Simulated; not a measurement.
**ZrS2: response to strain**

ZrS2 is deformed so: equal xy, yz and zx engineering shear strains of +1 %. What stress and forces result, by LAPW, PAW and all-electron datasets made for the crystal?

Computed with an electronic-structure code (DFT PBEsol, scalar-relativistic, unless a step's input says otherwise).

**1. The structure to begin with**

Symmetry: P-3m1, No. 164, trigonal system. Conventional cell: a = 3.630 Å, b = 3.630 Å, c = 5.850 Å, α = 90.00°, β = 90.00°, γ = 120.00°. Around Zr (site symmetry -3m) lie 6 S at 2.55 Å. Around S (site symmetry 3m) lie 3 Zr at 2.55 Å.

Coordinates:

```cif
data_structure
_symmetry_space_group_name_H-M 'P-3m1'
_symmetry_Int_Tables_number 164
_cell_length_a 3.6300
_cell_length_b 3.6300
_cell_length_c 5.8500
_cell_angle_alpha 90.000
_cell_angle_beta 90.000
_cell_angle_gamma 120.000
_cell_volume 66.76
loop_
_atom_site_label
_atom_site_type_symbol
_atom_site_symmetry_multiplicity
_atom_site_Wyckoff_symbol
_atom_site_fract_x
_atom_site_fract_y
_atom_site_fract_z
_atom_site_occupancy
Zr1 Zr 1 a 0.00000 0.00000 0.00000 1
S1 S 2 d 0.33333 0.66667 0.24920 1
```

The file gives the conventional cell by its symmetry; the runs use the cell typed in the input.

Atoms are numbered in the order of the input: Zr1, S2, S3.

**2. After the deformation**

Space group P-3m1 before, P-1 after.

**3. Full-potential LAPW**

File input.yaml:

```yaml
crystal:
  lattice:
    - [3.6299990406, 0.0181499952, 0.0181499952]
    - [-1.7992811634, 3.1345963872, 0.0066433593]
    - [0.02925, 0.02925, 5.85]
  atoms:
    - { symbol: Zr, position: [0.0, 0.0, 0.0] }
    - { symbol: S, position: [0.3333333333, 0.6666666667, 0.2492] }
    - { symbol: S, position: [0.6666666667, 0.3333333333, 0.7508] }
kpoints:
  mp_grid: { grid: [8, 8, 4] }
  band_path:
    path:
      - [0.0, 0.0, 0.0]
      - [0.0, -0.5, 0.0]
      - [0.0, 0.0, 0.5]
      - [0.0, 0.0, 0.0]
      - [-0.5, 0.0, 0.0]
      - [-0.5, 0.5, -0.5]
      - [0.0, 0.0, 0.0]
      - [-0.5, 0.0, -0.5]
      - [-0.5, 0.5, 0.0]
    npoints: 5
scf:
  occupations: { method: fermi_dirac, width: 0.02 }
hamiltonian:
  xc: pbesol
  pseudopotentials: { kind: all_electron, lapw: { basis_error: 0.001 } }
output:
  forces: true
  stress: true
  eigenvalues: true
```

Command:

```console
$ dft run input.yaml --threads 1 --pin off --max-ram 4096MiB --backend cpu --events-out ev --progress --plain --runs-dir out
```

**4. PAW with frozen cores**

File input.yaml:

```yaml
crystal:
  lattice:
    - [3.6299990406, 0.0181499952, 0.0181499952]
    - [-1.7992811634, 3.1345963872, 0.0066433593]
    - [0.02925, 0.02925, 5.85]
  atoms:
    - { symbol: Zr, position: [0.0, 0.0, 0.0] }
    - { symbol: S, position: [0.3333333333, 0.6666666667, 0.2492] }
    - { symbol: S, position: [0.6666666667, 0.3333333333, 0.7508] }
kpoints:
  mp_grid: { grid: [8, 8, 4] }
scf:
  occupations: { method: fermi_dirac, width: 0.02 }
hamiltonian:
  xc: pbesol
  pseudopotentials: { kind: paw }
output:
  forces: true
  stress: true
  eigenvalues: true
  efg: { contact_densities: true }
```

**5. All-electron PAW on datasets made for the crystal**

input.yaml: that of step 4 with these lines changed.

```diff
@@ -15,3 +15,3 @@
   xc: pbesol
-  pseudopotentials: { kind: paw }
+  pseudopotentials: { kind: all_electron, datasets: crystal }
 output:
```

(Steps that only read results are left out.)

Before running it: what results should come out? Wanted: pressure; largest shear or deviatoric stress.

The runs gave:

| quantity | value |
| --- | --- |
| pressure | LAPW -0.33, PAW -0.35, crystal datasets -0.33 GPa |
| largest shear or deviatoric stress (LAPW) | 0.77 GPa |

**Reading.** The largest part of the stress beyond the pressure is 0.77 GPa in size, in the yz component; the atoms are carried along and not relaxed. No run of the undeformed cell stands beside it, so pressure and stress hold what the given cell had before the change, as far as its symmetry allows. PAW: stress within 0.03 GPa of LAPW, forces within 2 meV/Å. Crystal datasets: stress within 0.01 GPa of LAPW, forces within 1 meV/Å.

Time and hardware: 3 timed runs behind this (inputs of 3 atoms) needed 9 to 61 s of wall time each, on one thread of Arm Neoverse V1. The hosts were shared, and the program was a development build.
